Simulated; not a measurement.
The system is BiPO4.

```
CELL_PARAMETERS angstrom
4.71744 0.00000 0.00000
0.00000 7.16707 0.00000
-0.44416 0.00000 4.70068
ATOMIC_POSITIONS crystal
Bi 0.13366 0.75000 0.13618
Bi 0.86634 0.25000 0.86382
P 0.65435 0.75000 0.65834
P 0.34565 0.25000 0.34166
O 0.33445 0.75000 0.69081
O 0.66555 0.25000 0.30919
O 0.31299 0.25000 0.66111
O 0.19261 0.08206 0.18850
O 0.80739 0.58206 0.81150
O 0.80739 0.91794 0.81150
O 0.68701 0.75000 0.33889
O 0.19261 0.41794 0.18850
```

The cell comes from a database or a generator and needn't be the stable form of this composition.

Base run:

* Program: an electronic-structure code
* Functional: LDA
* Potentials or basis: all-electron LAPW, scalar-relativistic
* Cutoff: 567 eV
* Density cutoff: 2270 eV
* Basis error allowed: 0.002 eV/atom
* k mesh: 6 × 4 × 6
* Occupations: fermi-dirac, width 0.05 eV
* Spin: no spin polarisation

Its results: band gap on the k mesh 3.72 eV, indirect (least direct gap 4.04 eV); pressure -2.1 GPa; largest force 0.328 eV/Å.

Q: The run is repeated on the same cell with these changes: functional from LDA to PBEsol. What comes out?

A: Band gap on the k mesh 3.77 eV, indirect (least direct gap 4.08 eV); pressure 2.3 GPa; largest force 0.582 eV/Å.

PBEsol binds less tightly than LDA, so the same cell stands under more pressure.

Caveats: spin-orbit coupling is left out, which as a rule narrows the gap of such compounds by several tenths of an eV.

Not every run made on this cell is shown here.

Wall time of the runs with 12 atoms in the input: LDA band structure, 8.1 min; PBEsol band structure, 8.3 min. They ran on 8 threads of Intel Xeon at 2.5 GHz (Skylake/Cascade Lake). Launch command: `dft run input.yaml --threads 8 --pin off --max-ram 24576MiB --backend cpu --events-out ev --progress --plain --runs-dir out`. This isn't a like-for-like benchmark. The hosts were shared, and the program was a development build.
